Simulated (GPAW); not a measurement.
Set up this calculation in GPAW 26.7.0, as an ASE script.

| Property | Result |
| --- | --- |
| Task | single point |
| Functional | LDA |
| Potentials or basis | the program's PAW data sets (release 1.2.1) made for this functional |
| Cutoff | 600 eV |
| Basis | pw |
| k mesh | 5 × 5 × 3 |
| Occupations | fermi-dirac, width 0.05 eV |
| Spin | no spin polarisation |
| Maxiter | 120 |
| Convergence | default |

Ta2O5:

```
Ta O
1.0
     3.84141    0.00000    0.00000
     0.00000    3.86272    0.00000
    -1.81894    0.00000    6.52896
Ta O
2 5
Cartesian
  0.9667 0.0000 1.3625
  1.0558 0.0000 5.1665
  1.0112 0.0000 3.2645
  2.8771 0.0000 0.8447
  -0.8547 0.0000 5.6843
  0.9311 1.9314 1.3167
  1.0914 1.9314 5.2123
```

The cell comes from a database or a generator and needn't be the stable form of this composition.

One way to write it, as run:

run.py

```python
from ase import Atoms
from ase.dft.bandgap import bandgap
from ase.io import write
from ase.units import GPa
from gpaw import GPAW, PW

atoms = Atoms(['Ta', 'Ta', 'O', 'O', 'O', 'O', 'O'],
              cell=[[3.8414080139, 0.0, 0.0],
                    [0.0, 3.86271575, 0.0],
                    [-1.8189421445, 0.0, 6.5289594201]],
              scaled_positions=[[0.35046927, 0.0, 0.20868547],
                                [0.64953073, 0.0, 0.79131453],
                                [0.5, 0.0, 0.5],
                                [0.81023943, 0.0, 0.12937875],
                                [0.18976057, 0.0, 0.87062125],
                                [0.3378757, 0.5, 0.20167071],
                                [0.6621243, 0.5, 0.79832929]],
              pbc=True)

calc = GPAW(mode=PW(600),
            xc='LDA',
            kpts={'size': (5, 5, 3), 'gamma': True},
            occupations={'name': 'fermi-dirac', 'width': 0.05},
            nbands=49,
            maxiter=120,
            txt='gpaw.txt')
atoms.calc = calc
energy = atoms.get_potential_energy()
forces = atoms.get_forces()
stress = atoms.get_stress()
calc.write('gs.gpw')
write('result.traj', atoms)
print(f'Energy: {energy:.6f} eV')
print('Forces (eV/A):')
print(forces.round(4))
print('Stress (GPa):', (stress / GPa).round(3))
print('Fermi level:', round(calc.get_fermi_level(), 4), 'eV')
print(f'Gap: {bandgap(calc)[0]:.4f} eV, direct: {bandgap(calc, direct=True)[0]:.4f} eV')
```

Potentials or basis: the program's PAW data sets (release 1.2.1) made for this functional, pw.

Run with:

```bash
$ OMP_NUM_THREADS=1 python run.py
```

Results of the run:

```json
{
 "Pressure": "-11.9 GPa",
 "Largest force": "0.064 eV/Å",
 "Band gap on the k mesh": "2.20 eV, indirect (least direct gap 2.76 eV)"
}
```

Caveat: the cutoff is short for stress and forces, so pressures can be off by a GPa or more; spin-orbit coupling is left out, which moves the levels of the heavy elements; an odd mesh through Γ misses points on the zone boundary, where band edges often lie.

It took 91 s on 1 thread of Arm Neoverse V1, with other jobs on the host, peak memory 0.25 GiB.
